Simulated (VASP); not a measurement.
The system is CeSb.

```
CELL_PARAMETERS angstrom
4.07187 0.00000 0.00000
0.00000 4.07187 0.00000
0.00000 0.00000 3.37925
ATOMIC_POSITIONS crystal
Ce 0.00000 0.00000 0.00000
Sb 0.50000 0.50000 0.50000
```

The cell comes from a database or a generator and needn't be the stable form of this composition.

```yaml
Program: VASP 6.6.1
Task: single point
Functional: PBE
Potentials_or_basis: VASP PAW PBE potentials, release 64 (Ce, Sb)
Cutoff: 520 eV
k_mesh: 7 × 7 × 8
Occupations: fermi-dirac, width 0.05 eV
Spin: collinear spin, ferromagnetic start
Starting_moments: "[1.0, 0.0] μB"
```

On this cell: pressure 0.3 GPa; largest force under 0.003 eV/Å; net moment 1.07 μB per cell; site moments Ce +0.93; Sb -0.04 μB; band gap on the k mesh none (metal or under the smearing width).

The same run follows on a disturbed copy (atoms moved at random, drawn with an rms of 0.05 Å):

```xyz
2
Lattice="4.0719 0.0000 0.0000 0.0000 4.0719 0.0000 0.0000 0.0000 3.3793" Properties=species:S:1:pos:R:3 pbc="T T T"
Ce    0.0090    0.0048   -0.0211
Sb    2.0076    2.0689    1.6911
```

What does the disturbed cell give?

The energy (extrapolated to zero smearing) moves by +2.3 meV/atom; pressure 0.4 GPa; largest force 0.185 eV/Å; net moment 1.07 μB per cell; site moments Ce +0.93; Sb -0.04 μB; band gap on the k mesh none (metal or under the smearing width).

Forces on the atoms (eV/Å):
```
Ce  -0.146  0.110  0.028
Sb   0.146 -0.110 -0.028
```

Stress tensor (GPa, compression positive):
```
 0.28 -0.06 -0.02
-0.06  0.30  0.01
-0.02  0.01  0.48
```

Caveats: the magnetic or orbital state may not be the lowest; spin-orbit coupling is left out, which moves the levels of the heavy elements; without U or exact exchange the f levels are misplaced, which can close gaps and shift moments and volumes.

Cost: of two timed runs behind this (PBE single point; inputs of 2 atoms), the shorter took 1.8 min of wall time and the longer 7.7 min, on one MPI rank of Intel Xeon Platinum 8488C (Sapphire Rapids). Launch command: `mpirun -np 1 vasp_std > vasp.out`. The hosts were shared with other jobs, which can slow a run.
